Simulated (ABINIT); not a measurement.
# BeSe (F-43m) in ABINIT: settings compared

The runs below take BeSe through single point, with PBE, HSE06.

Everything below comes from runs of ABINIT 10.8.3 (patched build). Logs are shortened: lines on timing, memory, paths and dates and some standing lists are left out, and cuts for length are marked. The log counts tension as positive stress, the text compression.

## Step 1: Starting point

The structure is cubic, space group F-43m (No. 216). Conventional cell: a = 5.070 Å, b = 5.070 Å, c = 5.070 Å, α = 90.00°, β = 90.00°, γ = 90.00°. Se (site symmetry -43m) is surrounded by 4 Be at 2.20 Å. Be (site symmetry -43m) is surrounded by 4 Se at 2.20 Å.

## Step 2: Single point, PBE

File run.abi:

```
pp_dirpath "./"
pseudos "Se_ONCV_PBE-1.2.upf, Be_ONCV_PBE-1.2.upf"

acell 3*1.0 Angstrom
rprim
     0.0000000000     2.5350000000     2.5350000000
     2.5350000000     0.0000000000     2.5350000000
     2.5350000000     2.5350000000     0.0000000000
ntypat 2
znucl 34 4
natom 2
typat 1 2
xcart
     7.1856835889     7.1856835889     7.1856835889
     0.0000000000     0.0000000000     0.0000000000

ecut 22.0

kptopt 1
ngkpt 6 6 6
nshiftk 1
shiftk 0.0 0.0 0.0

ixc 11

nband 7
occopt 1

nstep 100
tolvrs 1.0e-10
diemac 6.0

iomode 3
prtwf 0
prtden 0
prteig 0
prtebands 0
enunit 2
```

Potentials or basis: SG15 NC PBE v1.2.

Started as:

```
> mpirun --bind-to none -np 8 abinit run.abi > log 2>&1
```

run.abo:

```text
.Version 10.8.3 of ABINIT
 Symmetries : space group F-4 3 m (#216); Bravais cF (face-center cubic)
================================================================================
 Values of the parameters that define the memory need of the present run
     intxc =       0    ionmov =       0      iscf =       7    lmnmax =       6
     lnmax =       6     mgfft =      30  mpssoang =       3    mqgrid =    3001
     natom =       2  nloc_mem =       1    nspden =       1   nspinor =       1
    nsppol =       1      nsym =      24    n1xccc =       0    ntypat =       2
    occopt =       1   xclevel =       2
       mpw =        1093          nfft =       27000          nkpt =          16
================================================================================
================================================================================

--------------------------------------------------------------------------------
------------- Echo of variables that govern the present computation ------------
--------------------------------------------------------------------------------
 -outvars: echo values of preprocessed input variables --------
            acell      1.8897261259E+00  1.8897261259E+00  1.8897261259E+00 Bohr
              amu      7.89600000E+01  9.01218200E+00
           diemac      6.00000000E+00
             ecut      2.20000000E+01 Hartree
           enunit           2
              ixc          11
         kptrlatt        6    0    0      0    6    0      0    0    6
          kptrlen      4.06483648E+01
            natom           2
            nband           7
            ngfft          30      30      30
             nkpt          16
            nstep         100
             nsym          24
           ntypat           2
           prtden           0
        prtebands           0
           prteig           0
            prtwf           0
            rprim      0.0000000000E+00  2.5350000000E+00  2.5350000000E+00
                       2.5350000000E+00  0.0000000000E+00  2.5350000000E+00
                       2.5350000000E+00  2.5350000000E+00  0.0000000000E+00
          spgroup         216
           tolvrs      1.00000000E-10
            typat      1  2
           xangst      3.8024999974E+00  3.8024999974E+00  3.8024999974E+00
                      -2.5740994049E-09 -2.5740998974E-09 -2.5740994049E-09
            xcart      7.1856835889E+00  7.1856835889E+00  7.1856835889E+00
                      -4.8643428961E-09 -4.8643438268E-09 -4.8643428961E-09
             xred      7.4999999949E-01  7.4999999949E-01  7.4999999949E-01
                      -5.0771201132E-10 -5.0771181703E-10 -5.0771201132E-10
            znucl       34.00000    4.00000

================================================================================

 chkinp: Checking input parameters for consistency.

================================================================================
== DATASET  1 ==================================================================

--- !DatasetInfo
iteration_state: {dtset: 1, }
dimensions: {natom: 2, nkpt: 16, mband: 7, nsppol: 1, nspinor: 1, nspden: 1, mpw: 1093, }
cutoff_energies: {ecut:  22.0, pawecutdg:  -1.0, }
electrons: {nelect:   1.00000000E+01, charge:   0.00000000E+00, occopt:   1.00000000E+00, tsmear:   1.00000000E-02, }
meta: {optdriver: 0, ionmov: 0, optcell: 0, iscf: 7, paral_kgb: 0, }
...

 Exchange-correlation functional for the present dataset will be:
  GGA: Perdew-Burke-Ernzerhof functional - ixc=11
  J.P.Perdew, K.Burke, M.Ernzerhof, PRL 77, 3865 (1996)

 Real(R)+Recip(G) space primitive vectors, cartesian coordinates (Bohr,Bohr^-1):
 R(1)=  0.0000000  4.7904557  4.7904557  G(1)= -0.1043742  0.1043742  0.1043742
 R(2)=  4.7904557  0.0000000  4.7904557  G(2)=  0.1043742 -0.1043742  0.1043742
 R(3)=  4.7904557  4.7904557  0.0000000  G(3)=  0.1043742  0.1043742 -0.1043742
 Unit cell volume ucvol=  2.1986722E+02 bohr^3
 Angles (23,13,12)=  6.00000000E+01  6.00000000E+01  6.00000000E+01 degrees

 getcut: wavevector=  0.0000  0.0000  0.0000  ngfft=  30  30  30
         ecut(hartree)=     22.000   => boxcut(ratio)=   2.09959

--- Pseudopotential description ------------------------------------------------
- pspini: atom type   1  psp file is ./Se_ONCV_PBE-1.2.upf
12 -101130 2 -1 602                           pspcod,pspxc,lmax,lloc,mmax
     nproj     2     2     2

- pspini: atom type   2  psp file is ./Be_ONCV_PBE-1.2.upf
12 -101130 1 -1 602                           pspcod,pspxc,lmax,lloc,mmax
     nproj     2     2     0

   1.39959839E+02                                ecore*ucvol(ha*bohr**3)
--------------------------------------------------------------------------------

================================================================================

--- !BeginCycle
iteration_state: {dtset: 1, }
solver: {iscf: 7, nstep: 100, nline: 4, wfoptalg: 0, }
tolerances: {tolvrs: 1.00E-10, }
...

     iter   Etot(hartree)      deltaE(h)  residm     vres2
 ETOT  1  -22.808198449546    -2.281E+01 3.379E-02 7.238E+00
 ETOT  2  -22.815717514446    -7.519E-03 4.351E-03 1.283E-01
 ETOT  3  -22.815738458627    -2.094E-05 9.294E-04 7.269E-03
 ETOT  4  -22.815740145249    -1.687E-06 3.791E-04 3.095E-04
 ETOT  5  -22.815740215865    -7.062E-08 1.236E-04 6.480E-06
 ETOT  6  -22.815740216369    -5.049E-10 1.152E-04 1.335E-07
 ETOT  7  -22.815740216378    -8.903E-12 5.523E-05 1.252E-09
 ETOT  8  -22.815740216379    -1.208E-13 6.715E-05 3.049E-11

 At SCF step    8       vres2   =  3.05E-11 < tolvrs=  1.00E-10 =>converged.

 Cartesian components of stress tensor (hartree/bohr^3)
  sigma(1 1)= -1.80269057E-04  sigma(3 2)=  0.00000000E+00
  sigma(2 2)= -1.80269057E-04  sigma(3 1)=  0.00000000E+00
  sigma(3 3)= -1.80269057E-04  sigma(2 1)=  0.00000000E+00

--- !ResultsGS
iteration_state: {dtset: 1, }
comment   : Summary of ground state results
lattice_vectors:
- [  0.0000000,   4.7904557,   4.7904557, ]
- [  4.7904557,   0.0000000,   4.7904557, ]
- [  4.7904557,   4.7904557,   0.0000000, ]
lattice_lengths: [   6.77473,    6.77473,    6.77473, ]
lattice_angles: [ 60.000,  60.000,  60.000, ] # degrees, (23, 13, 12)
lattice_volume:   2.1986722E+02
convergence: {deltae: -1.208E-13, res2:  3.049E-11, residm:  6.715E-05, diffor: null, }
etotal    :  -2.28157402E+01
entropy   :   0.00000000E+00
fermie    :   1.59285263E-01
cartesian_stress_tensor: # hartree/bohr^3
- [ -1.80269057E-04,   0.00000000E+00,   0.00000000E+00, ]
- [  0.00000000E+00,  -1.80269057E-04,   0.00000000E+00, ]
- [  0.00000000E+00,   0.00000000E+00,  -1.80269057E-04, ]
pressure_GPa:   5.3037E+00
xred      :
- [  7.5000E-01,   7.5000E-01,   7.5000E-01, Se]
- [ -5.0771E-10,  -5.0771E-10,  -5.0771E-10, Be]
cartesian_forces: # hartree/bohr
- [ -0.00000000E+00,  -0.00000000E+00,  -0.00000000E+00, ]
- [ -0.00000000E+00,  -0.00000000E+00,  -0.00000000E+00, ]
force_length_stats: {min:   0.00000000E+00, max:   0.00000000E+00, mean:   0.00000000E+00, }
...

 Integrated electronic density in atomic spheres:
 ------------------------------------------------
 Atom  Sphere_radius  Integrated_density
    1        2.00000          3.38524420
    2        2.00000          3.14473747
================================================================================

 ----iterations are completed or convergence reached----

 Mean square residual over all n,k,spin=   10.171E-07; max=  67.152E-06
 reduced coordinates (array xred) for    2 atoms
       0.749999999492      0.749999999492      0.749999999492
      -0.000000000508     -0.000000000508     -0.000000000508
 rms dE/dt=  0.0000E+00; max dE/dt=  0.0000E+00; dE/dt below (all hartree)
    1       0.000000000000      0.000000000000      0.000000000000
    2       0.000000000000      0.000000000000      0.000000000000

 cartesian coordinates (angstrom) at end:
    1      3.80249999742590     3.80249999742590     3.80249999742590
    2     -0.00000000257410    -0.00000000257410    -0.00000000257410

 cartesian forces (hartree/bohr) at end:
    1     -0.00000000000000    -0.00000000000000    -0.00000000000000
    2     -0.00000000000000    -0.00000000000000    -0.00000000000000
 frms,max,avg= 0.0000000E+00 0.0000000E+00   0.000E+00  0.000E+00  0.000E+00 h/b

 cartesian forces (eV/Angstrom) at end:
    1     -0.00000000000000    -0.00000000000000    -0.00000000000000
    2     -0.00000000000000    -0.00000000000000    -0.00000000000000
 frms,max,avg= 0.0000000E+00 0.0000000E+00   0.000E+00  0.000E+00  0.000E+00 e/A
 length scales=  1.889726125908  1.889726125908  1.889726125908 bohr
              =  1.000000000000  1.000000000000  1.000000000000 angstroms
 Fermi (or HOMO) energy (hartree) =   0.15929   Average Vxc (hartree)=  -0.35125
 Eigenvalues (hartree) for nkpt=  16  k points:
 kpt#   1, nband=  7, wtk=  0.00463, kpt=  0.0000  0.0000  0.0000 (reduced coord)
  -3.50690   -0.35890    0.15929    0.15929    0.15929    0.33122    0.34284
 prteigrs : prtvol=0 or 1, do not print more k-points.

 Fermi (or HOMO) energy (eV) =   4.33437   Average Vxc (eV)=  -9.55802
 Eigenvalues (   eV  ) for nkpt=  16  k points:
 kpt#   1, nband=  7, wtk=  0.00463, kpt=  0.0000  0.0000  0.0000 (reduced coord)
 -95.42754   -9.76611    4.33437    4.33437    4.33437    9.01282    9.32905
 prteigrs : prtvol=0 or 1, do not print more k-points.

--- !EnergyTerms
iteration_state     : {dtset: 1, }
comment             : Components of total free energy in Hartree
kinetic             :  9.26893761290360E+00
hartree             :  2.90382617559586E+00
xc                  : -4.19758175112300E+00
Ewald energy        : -1.44509087480327E+01
psp_core            :  6.36565277993428E-01
local_psp           : -5.92452452790472E+00
non_local_psp       : -1.10520542558110E+01
total_energy        : -2.28157402163785E+01
total_energy_eV     : -6.20847919515838E+02
band_energy         : -7.33843150599957E+00
...

 Cartesian components of stress tensor (hartree/bohr^3)
  sigma(1 1)= -1.80269057E-04  sigma(3 2)=  0.00000000E+00
  sigma(2 2)= -1.80269057E-04  sigma(3 1)=  0.00000000E+00
  sigma(3 3)= -1.80269057E-04  sigma(2 1)=  0.00000000E+00

-Cartesian components of stress tensor (GPa)         [Pressure=  5.3037E+00 GPa]
- sigma(1 1)= -5.30369877E+00  sigma(3 2)=  0.00000000E+00
- sigma(2 2)= -5.30369877E+00  sigma(3 1)=  0.00000000E+00
- sigma(3 3)= -5.30369877E+00  sigma(2 1)=  0.00000000E+00

== END DATASET(S) ==============================================================
================================================================================

 -outvars: echo values of variables after computation  --------
            acell      1.8897261259E+00  1.8897261259E+00  1.8897261259E+00 Bohr
           etotal     -2.2815740216E+01
            fcart     -0.0000000000E+00 -0.0000000000E+00 -0.0000000000E+00
                      -0.0000000000E+00 -0.0000000000E+00 -0.0000000000E+00
            rprim      0.0000000000E+00  2.5350000000E+00  2.5350000000E+00
                       2.5350000000E+00  0.0000000000E+00  2.5350000000E+00
                       2.5350000000E+00  2.5350000000E+00  0.0000000000E+00
           strten     -1.8026905725E-04 -1.8026905725E-04 -1.8026905725E-04
                       0.0000000000E+00  0.0000000000E+00  0.0000000000E+00
           xangst      3.8024999974E+00  3.8024999974E+00  3.8024999974E+00
                      -2.5740994049E-09 -2.5740998974E-09 -2.5740994049E-09
             xred      7.4999999949E-01  7.4999999949E-01  7.4999999949E-01
                      -5.0771201132E-10 -5.0771181703E-10 -5.0771201132E-10
 Calculation completed.
```

Run time: 1.3 s. Hardware: 8 MPI ranks of Arm Neoverse V1, shared host; peak memory 0.48 GiB.

What came out:

```
Free energy                                           : -620.8479 eV
Pressure                                              : 5.3 GPa
Band gap on the k mesh                                : 2.51 eV, indirect (least direct gap 4.68 eV)
Valence electrons inside the program's atomic spheres : Se 3.39; Be 3.14
```

## Step 3: Single point, HSE06

run.abi, as its differences from that of step 2:

```diff
@@ -23,3 +23,3 @@
 
-ixc 11
+ixc -428
 
@@ -28,5 +28,5 @@
 
-nstep 100
-tolvrs 1.0e-10
+nstep 60
 diemac 6.0
+toldfe 1.0e-7
```

Potentials or basis: SG15 NC PBE v1.2.

Started as:

```
> mpirun --bind-to none -np 8 abinit run.abi > log 2>&1
```

It took 3.1 min on 8 MPI ranks of Arm Neoverse V1, shared host; peak memory 0.64 GiB.

Results (log left out):

```yaml
Free_energy: -621.1851 eV
Pressure: 4.4 GPa
Band_gap_on_the_k_mesh: 3.34 eV, indirect (least direct gap 5.78 eV)
Valence_electrons_inside_the_program's_atomic_spheres: Se 3.39; Be 3.13
```

Levels at points of the mesh, in eV from the valence-band top:
```tsv
k point	band 2	band 3	band 4	band 5	band 6	band 7
(0.00, 0.00, 0.00)	-15.39	0.00	0.00	0.00	5.78	6.05
(0.50, 0.00, 0.00)	-13.77	-6.55	-1.24	-1.24	5.51	7.04
(0.50, 0.50, 0.00)	-13.21	-5.82	-3.06	-3.06	3.34	5.10
```

Caveat: Libxc's HSE differs a little from that of other programs; the potentials were made for another functional, which shifts forces and pressure.
